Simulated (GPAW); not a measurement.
# Fe3Ge (Pm-3m) in GPAW: settings compared

The runs below take Fe3Ge through relaxation of cell and atoms, with PBEsol+D3(BJ), PBEsol+D3(BJ)+ATM, PBEsol+D4.

Program: GPAW 26.7.0. These are calculated values, not measurements. Logs are shortened: lines on timing, memory, paths and dates and some standing lists are left out, and cuts for length are marked. The log counts tension as positive stress, the text compression.

## Step 1: The crystal as given

It takes space group Pm-3m (No. 221, cubic). Conventional cell: a = 3.661 Å, b = 3.661 Å, c = 3.661 Å, α = 90.00°, β = 90.00°, γ = 90.00°. Ge (site symmetry m-3m) has 12 Fe at 2.59 Å as nearest neighbours. Around Fe (site symmetry 4/mmm) lie 4 Ge at 2.59 Å and 8 Fe at 2.59 Å.

The cell comes from a database or a generator and needn't be the stable form of this composition.

## Step 2: Relaxation of cell and atoms, PBEsol+D3(BJ), collinear spin, ferromagnetic start

The input, run.py:

```python
from ase import Atoms
from ase.calculators.mixing import SumCalculator
from ase.filters import FrechetCellFilter
from ase.io import write
from ase.optimize import BFGS
from dftd3.ase import DFTD3
from gpaw import GPAW, PW, setup_paths

setup_paths.insert(0, '.')

atoms = Atoms(['Ge', 'Fe', 'Fe', 'Fe'],
              cell=[[3.66050052, 0.0, 0.0],
                    [0.0, 3.66050052, 0.0],
                    [0.0, 0.0, 3.66050052]],
              scaled_positions=[[0.0, 0.0, 0.0],
                                [0.5, 0.0, 0.5],
                                [0.5, 0.5, 0.0],
                                [0.0, 0.5, 0.5]],
              pbc=True)
atoms.set_initial_magnetic_moments([0.0, 3.0, 3.0, 3.0])

calc = GPAW(mode=PW(600),
            xc='PBEsol',
            kpts={'size': (7, 7, 7), 'gamma': True},
            occupations={'name': 'fermi-dirac', 'width': 0.05},
            nbands=30,
            convergence={'density': 1e-05, 'forces': 0.0001},
            maxiter=150,
            txt='gpaw.txt')
atoms.calc = SumCalculator([calc, DFTD3(method='pbesol', damping='d3bj')])
opt = BFGS(FrechetCellFilter(atoms), trajectory='relax.traj', logfile='-')
done = opt.run(fmax=0.02, steps=60)
calc.write('gs.gpw')
write('result.traj', atoms)
print('Converged:', done)
print('Cell:', atoms.cell.cellpar().round(4))
print('Volume:', round(atoms.get_volume(), 4))
print(atoms.get_scaled_positions().round(5))
```

Potentials or basis: PAW data sets generated in the run's folder for this functional, pw.

Run with:

```sh
> gpaw-setup -f PBEsol Fe Ge
> OMP_NUM_THREADS=1 python run.py
```

gpaw.txt:

```text
__  _  _
 | _ |_)|_||  |
 |__||  | ||/\| - 26.7.0

Input parameters:
  mode=PW(ecut=600.0),
  convergence={'density': 1e-05, 'forces': 0.0001},
  kpts=MonkhorstPack(size=(7, 7, 7), gamma=True),
  maxiter=150,
  nbands=30,
  occupations=Occupations(name='fermi-dirac', width=0.05),
  xc=XC(name='PBEsol')

Diagonalizing LCAO Hamiltonian
Converting LCAO to pw mode
   .--------.
  /|        |
 * |        |
 |Fe        |
 | .-Fe-----.
 |/    Fe  /
 Ge-------*

Atoms  # Å, Bohr magnetons
|   | symbol |        x |        y |        z |    initial magnetic moments |
|---|--------|----------|----------|----------|-----------------------------|
| 0 |     Ge | 0.000000 | 0.000000 | 0.000000 | ( 0.0000,  0.0000,  0.0000) |
| 1 |     Fe | 1.830250 | 0.000000 | 1.830250 | ( 0.0000,  0.0000,  3.0000) |
| 2 |     Fe | 1.830250 | 1.830250 | 0.000000 | ( 0.0000,  0.0000,  3.0000) |
| 3 |     Fe | 0.000000 | 1.830250 | 1.830250 | ( 0.0000,  0.0000,  3.0000) |

Unit cell  # Å
| periodic |        x |        y |        z |  lengths |    angles |
|----------|----------|----------|----------|----------|-----------|
|      yes | 3.660501 | 0.000000 | 0.000000 | 3.660501 | 90.000000 |
|      yes | 0.000000 | 3.660501 | 0.000000 | 3.660501 | 90.000000 |
|      yes | 0.000000 | 0.000000 | 3.660501 | 3.660501 | 90.000000 |

Number of symmetries: 48
Symmetry operations  # r_c * U_cc + t_c -> r_c
|    | kind |            matrix            |
|----|------|------------------------------|
|  0 |  E   |  1, 0, 0,  0, 1, 0,  0, 0, 1 |
|  1 |  σ   |  1, 0, 0,  0, 1, 0,  0, 0,-1 |
|  2 |  σ   |  1, 0, 0,  0, 0, 1,  0, 1, 0 |
|  3 |  C4  |  1, 0, 0,  0, 0, 1,  0,-1, 0 |
|  4 |  C4  |  1, 0, 0,  0, 0,-1,  0, 1, 0 |
|  5 |  σ   |  1, 0, 0,  0, 0,-1,  0,-1, 0 |
|  6 |  σ   |  1, 0, 0,  0,-1, 0,  0, 0, 1 |
|  7 |  C2  |  1, 0, 0,  0,-1, 0,  0, 0,-1 |
|  8 |  σ   |  0, 1, 0,  1, 0, 0,  0, 0, 1 |
|  9 |  C2  |  0, 1, 0,  1, 0, 0,  0, 0,-1 |
| 10 |  C3  |  0, 1, 0,  0, 0, 1,  1, 0, 0 |
| 11 |  S6  |  0, 1, 0,  0, 0, 1, -1, 0, 0 |
| 12 |  S6  |  0, 1, 0,  0, 0,-1,  1, 0, 0 |
| 13 |  C3  |  0, 1, 0,  0, 0,-1, -1, 0, 0 |
[... 256 lines left out ...]
        Fe
            Fe
             Fe
       Ge

Atoms  # Å, Bohr magnetons
|   | symbol |         x |         y |        z |    initial magnetic moments |
|---|--------|-----------|-----------|----------|-----------------------------|
| 0 |     Ge | -0.000000 | -0.000000 | 0.000000 | ( 0.0000,  0.0000, -0.0783) |
| 1 |     Fe |  1.822995 |  0.000000 | 1.822995 | ( 0.0000,  0.0000,  2.1596) |
| 2 |     Fe |  1.822995 |  1.822995 | 0.000000 | ( 0.0000,  0.0000,  2.1596) |
| 3 |     Fe | -0.000000 |  1.822995 | 1.822995 | ( 0.0000,  0.0000,  2.1596) |

Unit cell  # Å
| periodic |        x |         y |         z |  lengths |    angles |
|----------|----------|-----------|-----------|----------|-----------|
|      yes | 3.645990 |  0.000000 |  0.000000 | 3.645990 | 90.000000 |
|      yes | 0.000000 |  3.645990 | -0.000000 | 3.645990 | 90.000000 |
|      yes | 0.000000 | -0.000000 |  3.645990 | 3.645990 | 90.000000 |

Number of symmetries: 48
Symmetry operations  # r_c * U_cc + t_c -> r_c
|    | kind |            matrix            |
|----|------|------------------------------|
|  0 |  E   |  1, 0, 0,  0, 1, 0,  0, 0, 1 |
|  1 |  σ   |  1, 0, 0,  0, 1, 0,  0, 0,-1 |
|  2 |  σ   |  1, 0, 0,  0, 0, 1,  0, 1, 0 |
|  3 |  C4  |  1, 0, 0,  0, 0, 1,  0,-1, 0 |
|  4 |  C4  |  1, 0, 0,  0, 0,-1,  0, 1, 0 |
|  5 |  σ   |  1, 0, 0,  0, 0,-1,  0,-1, 0 |
|  6 |  σ   |  1, 0, 0,  0,-1, 0,  0, 0, 1 |
|  7 |  C2  |  1, 0, 0,  0,-1, 0,  0, 0,-1 |
|  8 |  σ   |  0, 1, 0,  1, 0, 0,  0, 0, 1 |
|  9 |  C2  |  0, 1, 0,  1, 0, 0,  0, 0,-1 |
| 10 |  C3  |  0, 1, 0,  0, 0, 1,  1, 0, 0 |
| 11 |  S6  |  0, 1, 0,  0, 0, 1, -1, 0, 0 |
| 12 |  S6  |  0, 1, 0,  0, 0,-1,  1, 0, 0 |
| 13 |  C3  |  0, 1, 0,  0, 0,-1, -1, 0, 0 |
[... 254 lines left out ...]
        Fe
            Fe
             Fe
       Ge

Atoms  # Å, Bohr magnetons
|   | symbol |         x |         y |         z |    initial magnetic moments |
|---|--------|-----------|-----------|-----------|-----------------------------|
| 0 |     Ge | -0.000000 | -0.000000 | -0.000000 | ( 0.0000,  0.0000, -0.0778) |
| 1 |     Fe |  1.777676 | -0.000000 |  1.777676 | ( 0.0000,  0.0000,  2.1432) |
| 2 |     Fe |  1.777676 |  1.777676 |  0.000000 | ( 0.0000,  0.0000,  2.1432) |
| 3 |     Fe |  0.000000 |  1.777676 |  1.777676 | ( 0.0000,  0.0000,  2.1432) |

Unit cell  # Å
| periodic |        x |         y |        z |  lengths |    angles |
|----------|----------|-----------|----------|----------|-----------|
|      yes | 3.555353 |  0.000000 | 0.000000 | 3.555353 | 90.000000 |
|      yes | 0.000000 |  3.555353 | 0.000000 | 3.555353 | 90.000000 |
|      yes | 0.000000 | -0.000000 | 3.555353 | 3.555353 | 90.000000 |

Number of symmetries: 48
Symmetry operations  # r_c * U_cc + t_c -> r_c
|    | kind |            matrix            |
|----|------|------------------------------|
|  0 |  E   |  1, 0, 0,  0, 1, 0,  0, 0, 1 |
|  1 |  σ   |  1, 0, 0,  0, 1, 0,  0, 0,-1 |
|  2 |  σ   |  1, 0, 0,  0, 0, 1,  0, 1, 0 |
|  3 |  C4  |  1, 0, 0,  0, 0, 1,  0,-1, 0 |
|  4 |  C4  |  1, 0, 0,  0, 0,-1,  0, 1, 0 |
|  5 |  σ   |  1, 0, 0,  0, 0,-1,  0,-1, 0 |
|  6 |  σ   |  1, 0, 0,  0,-1, 0,  0, 0, 1 |
|  7 |  C2  |  1, 0, 0,  0,-1, 0,  0, 0,-1 |
|  8 |  σ   |  0, 1, 0,  1, 0, 0,  0, 0, 1 |
|  9 |  C2  |  0, 1, 0,  1, 0, 0,  0, 0,-1 |
| 10 |  C3  |  0, 1, 0,  0, 0, 1,  1, 0, 0 |
| 11 |  S6  |  0, 1, 0,  0, 0, 1, -1, 0, 0 |
| 12 |  S6  |  0, 1, 0,  0, 0,-1,  1, 0, 0 |
| 13 |  C3  |  0, 1, 0,  0, 0,-1, -1, 0, 0 |
[... 223 lines left out ...]
|         12 |        10.554 |     1.000 |        11.958 |     0.091 |
|         13 |        10.612 |     1.000 |        13.202 |     0.000 |
|         14 |        10.612 |     1.000 |        13.202 |     0.000 |
|         15 |        11.405 |     1.000 |        13.430 |     0.000 |
|         16 |        11.794 |     0.730 |        13.759 |     0.000 |
|         17 |        11.794 |     0.730 |        13.759 |     0.000 |
|         18 |        11.794 |     0.730 |        13.759 |     0.000 |
|         19 |        15.741 |     0.000 |        16.839 |     0.000 |
|         20 |        19.088 |     0.000 |        20.184 |     0.000 |
|         21 |        19.088 |     0.000 |        20.184 |     0.000 |
|        ... |               |           |               |           |
|         29 |        27.565 |     0.000 |        28.177 |     0.000 |

No gap
No difference between direct/indirect transitions

Stress tensor  # eV/Ang^3
|         x |         y |         z |
|-----------|-----------|-----------|
| -0.047519 |  0.000000 |  0.000000 |
|  0.000000 | -0.047519 | -0.000000 |
|  0.000000 | -0.000000 | -0.047519 |

Forces  # eV/Ang
|        x |        y |        z |
|----------|----------|----------|
| -0.00000 |  0.00000 | -0.00000 |  # Ge   0
| -0.00000 |  0.00000 | -0.00000 |  # Fe   1
| -0.00000 |  0.00000 | -0.00000 |  # Fe   2
| -0.00000 | -0.00000 | -0.00000 |  # Fe   3

Interpolating wave functions to new cell

        Fe
            Fe
             Fe
       Ge

Atoms  # Å, Bohr magnetons
|   | symbol |         x |         y |         z |    initial magnetic moments |
|---|--------|-----------|-----------|-----------|-----------------------------|
| 0 |     Ge | -0.000000 | -0.000000 | -0.000000 | ( 0.0000,  0.0000, -0.0713) |
| 1 |     Fe |  1.783643 | -0.000000 |  1.783643 | ( 0.0000,  0.0000,  2.0487) |
| 2 |     Fe |  1.783643 |  1.783643 | -0.000000 | ( 0.0000,  0.0000,  2.0487) |
| 3 |     Fe |  0.000000 |  1.783643 |  1.783643 | ( 0.0000,  0.0000,  2.0487) |

Unit cell  # Å
| periodic |        x |         y |         z |  lengths |    angles |
|----------|----------|-----------|-----------|----------|-----------|
|      yes | 3.567286 |  0.000000 |  0.000000 | 3.567286 | 90.000000 |
|      yes | 0.000000 |  3.567286 | -0.000000 | 3.567286 | 90.000000 |
|      yes | 0.000000 | -0.000000 |  3.567286 | 3.567286 | 90.000000 |

Number of symmetries: 48
Symmetry operations  # r_c * U_cc + t_c -> r_c
|    | kind |            matrix            |
|----|------|------------------------------|
|  0 |  E   |  1, 0, 0,  0, 1, 0,  0, 0, 1 |
|  1 |  σ   |  1, 0, 0,  0, 1, 0,  0, 0,-1 |
|  2 |  σ   |  1, 0, 0,  0, 0, 1,  0, 1, 0 |
|  3 |  C4  |  1, 0, 0,  0, 0, 1,  0,-1, 0 |
|  4 |  C4  |  1, 0, 0,  0, 0,-1,  0, 1, 0 |
|  5 |  σ   |  1, 0, 0,  0, 0,-1,  0,-1, 0 |
|  6 |  σ   |  1, 0, 0,  0,-1, 0,  0, 0, 1 |
|  7 |  C2  |  1, 0, 0,  0,-1, 0,  0, 0,-1 |
|  8 |  σ   |  0, 1, 0,  1, 0, 0,  0, 0, 1 |
|  9 |  C2  |  0, 1, 0,  1, 0, 0,  0, 0,-1 |
| 10 |  C3  |  0, 1, 0,  0, 0, 1,  1, 0, 0 |
| 11 |  S6  |  0, 1, 0,  0, 0, 1, -1, 0, 0 |
| 12 |  S6  |  0, 1, 0,  0, 0,-1,  1, 0, 0 |
| 13 |  C3  |  0, 1, 0,  0, 0,-1, -1, 0, 0 |
[... 221 lines left out ...]
|         12 |        10.410 |     1.000 |        11.824 |     0.078 |
|         13 |        10.448 |     1.000 |        13.053 |     0.000 |
|         14 |        10.448 |     1.000 |        13.053 |     0.000 |
|         15 |        11.230 |     1.000 |        13.272 |     0.000 |
|         16 |        11.615 |     0.845 |        13.598 |     0.000 |
|         17 |        11.615 |     0.845 |        13.598 |     0.000 |
|         18 |        11.615 |     0.845 |        13.598 |     0.000 |
|         19 |        15.484 |     0.000 |        16.586 |     0.000 |
|         20 |        18.858 |     0.000 |        19.959 |     0.000 |
|         21 |        18.858 |     0.000 |        19.959 |     0.000 |
|        ... |               |           |               |           |
|         29 |        27.312 |     0.000 |        27.923 |     0.000 |

No gap
No difference between direct/indirect transitions

Stress tensor  # eV/Ang^3
|         x |         y |         z |
|-----------|-----------|-----------|
| -0.032836 | -0.000000 |  0.000000 |
| -0.000000 | -0.032836 | -0.000000 |
|  0.000000 | -0.000000 | -0.032836 |

Forces  # eV/Ang
|        x |        y |        z |
|----------|----------|----------|
|  0.00000 |  0.00000 | -0.00000 |  # Ge   0
|  0.00000 |  0.00000 | -0.00000 |  # Fe   1
|  0.00000 |  0.00000 |  0.00000 |  # Fe   2
| -0.00000 | -0.00000 |  0.00000 |  # Fe   3

# Writing to gs.gpw (mode='')
```

It took 3.2 min on 1 thread of AMD EPYC 7R43 (Zen 3), shared host; peak memory 0.3 GiB.

What came out:

| Item | Value |
| --- | --- |
| Free energy | -36.0306 eV |
| Relaxed volume | 11.35 Å³/atom |
| Relaxed cell | a = 3.567 Å, b = 3.567 Å, c = 3.567 Å, α = 90.00°, β = 90.00°, γ = 90.00° |
| Space group after relaxing (to 0.05 Å) | Pm-3m (No. 221) |
| Energy gained by relaxing | 44.4 meV/atom |
| Ionic steps | 4 |
| Pressure after relaxing | -0.1 GPa |
| Band gap on the k mesh | none (metal or under the smearing width) |
| Net moment | 6.17 μB per cell |
| Site moments | Ge -0.07; Fe +2.07 μB |
| Dispersion energy per atom | -0.380 eV |

Step by step:
```tsv
step	energy change (eV)	largest force (eV/Å)	pressure (GPa)	volume (Å³)
1	0.0000	0.0000	-14.53	49.05
2	-0.0493	0.0000	-12.70	48.47
3	-0.1743	0.0000	2.10	44.94
4	-0.1777	0.0000	-0.14	45.40
```

Final structure:
```cif
data_structure
_symmetry_space_group_name_H-M 'P 1'
_symmetry_Int_Tables_number 1
_cell_length_a 3.5673
_cell_length_b 3.5673
_cell_length_c 3.5673
_cell_angle_alpha 90.000
_cell_angle_beta 90.000
_cell_angle_gamma 90.000
_cell_volume 45.40
loop_
_atom_site_label
_atom_site_type_symbol
_atom_site_fract_x
_atom_site_fract_y
_atom_site_fract_z
_atom_site_occupancy
Ge1 Ge 0.00000 0.00000 0.00000 1
Fe1 Fe 0.50000 0.00000 0.50000 1
Fe2 Fe 0.50000 0.50000 0.00000 1
Fe3 Fe 0.00000 0.50000 0.50000 1
```

Caveat: each step starts from the last one's moments, so a moment once lost doesn't come back; the real-space grid changes only in steps as the cell moves; pairwise dispersion overbinds metals, which lowers pressure and volume.

## Step 3: Relaxation of cell and atoms, PBEsol+D3(BJ)+ATM, collinear spin, ferromagnetic start

Edit run.py of step 2 so:

```diff
@@ -29,3 +29,3 @@
             txt='gpaw.txt')
-atoms.calc = SumCalculator([calc, DFTD3(method='pbesol', damping='d3bj')])
+atoms.calc = SumCalculator([calc, DFTD3(damping='d3bj', params_tweaks=dict(method='pbesol', atm=True))])
 opt = BFGS(FrechetCellFilter(atoms), trajectory='relax.traj', logfile='-')
```

Potentials or basis: PAW data sets generated in the run's folder for this functional, pw.

Run with:

```sh
> gpaw-setup -f PBEsol Fe Ge
> OMP_NUM_THREADS=1 python run.py
```

Run time: 3.8 min. Hardware: 1 thread of AMD EPYC 7R43 (Zen 3), shared host; peak memory 0.27 GiB.

It converged, with:

```yaml
Free_energy: -35.8665 eV
Relaxed_volume: 11.41 Å³/atom
Relaxed_cell: a = 3.573 Å, b = 3.573 Å, c = 3.573 Å, α = 90.00°, β = 90.00°, γ = 90.00°
Space_group_after_relaxing_to_0.05_Å: Pm-3m (No. 221)
Energy_gained_by_relaxing: 38.8 meV/atom
Ionic_steps: 4
Pressure_after_relaxing: -0.1 GPa
Band_gap_on_the_k_mesh: none (metal or under the smearing width)
Net_moment: 6.19 μB per cell
Site_moments: Ge -0.07; Fe +2.07 μB
Dispersion_energy_per_atom: -0.337 eV
```

The path:
```tsv
step	energy change (eV)	largest force (eV/Å)	pressure (GPa)	volume (Å³)
1	0.0000	0.0000	-13.62	49.05
2	-0.0432	0.0000	-11.88	48.50
3	-0.1525	0.0000	1.85	45.22
4	-0.1552	0.0000	-0.12	45.63
```

Final structure:
```
Ge Fe
1.0
     3.57332    0.00000    0.00000
     0.00000    3.57332    0.00000
     0.00000    0.00000    3.57332
Ge Fe
1 3
Cartesian
  0.0000 0.0000 0.0000
  1.7867 0.0000 1.7867
  1.7867 1.7867 0.0000
  0.0000 1.7867 1.7867
```

Levels at points of the mesh, in eV from the Fermi level:
Spin up:
```tsv
k point	band 14	band 15	band 16	band 17	band 18	band 19	band 20	band 21
(0.00, 0.00, 0.00)	-1.26	-1.26	-0.49	-0.10	-0.10	-0.10	3.73	7.11
```
Spin down:
```
           k point  band 9  band 10  band 11  band 12  band 13  band 14
(0.00, 0.00, 0.00)   -1.21    -1.21     0.13     0.13     0.13     1.35
```

Caveat: each step starts from the last one's moments, so a moment once lost doesn't come back; the real-space grid changes only in steps as the cell moves; pairwise dispersion overbinds metals, which lowers pressure and volume.

[end of part 1 of 2]
